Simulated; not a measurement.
The system is NiTe2 (Melonite).

```
Te Ni
1.0
     3.86100    0.00000    0.00000
    -1.93050    3.34372    0.00000
     0.00000    0.00000    5.29700
Te Ni
2 1
Direct
  0.66667 0.33333 0.75000
  0.33333 0.66667 0.25000
  0.00000 0.00000 0.00000
```

Base run:

* Program: an electronic-structure code
* Functional: PBEsol
* Potentials or basis: all-electron LAPW, scalar-relativistic
* Cutoff: 270 eV (chosen from the basis error)
* Basis error allowed: 0.002 eV/atom
* k mesh: 8 × 8 × 5
* Occupations: fermi-dirac, width 0.05 eV
* Spin: collinear spin, ferromagnetic start
* Starting moments: [0.0, 0.0, 1.0] μB
* Hubbard terms: Ni d U = 6 eV

Its results: band gap on the k mesh none (metal or under the smearing width); pressure -2.8 GPa; net moment 0.33 μB per cell; largest force 0.178 eV/Å.

**Question.** The run is repeated on the same cell with these changes: hubbard terms from Ni d U = 6 eV to Ni d U = 2 eV. What comes out?

**Answer.** Band gap on the k mesh none (metal or under the smearing width); pressure -3.3 GPa; net moment 0.00 μB per cell; largest force 0.222 eV/Å.

Caveats: the magnetic state may not be the lowest; U is the effective U less J, on atomic orbitals that reach past the spheres; the U is typed as a test and isn't derived for this compound; the density of states is complete only up to the lowest level of the last band computed; the starting moments weren't kept (some runs).

Time and hardware: of two timed runs behind this (inputs of 3 atoms), the shorter needed 27 s of wall time and the longer 34 s, on 4 threads of Arm Neoverse V2. Launch command: `dft run input.yaml --threads 4 --pin off --max-ram 12288MiB --backend cpu --events-out ev --progress --plain --runs-dir out`. The hosts were shared, and the program was a development build.
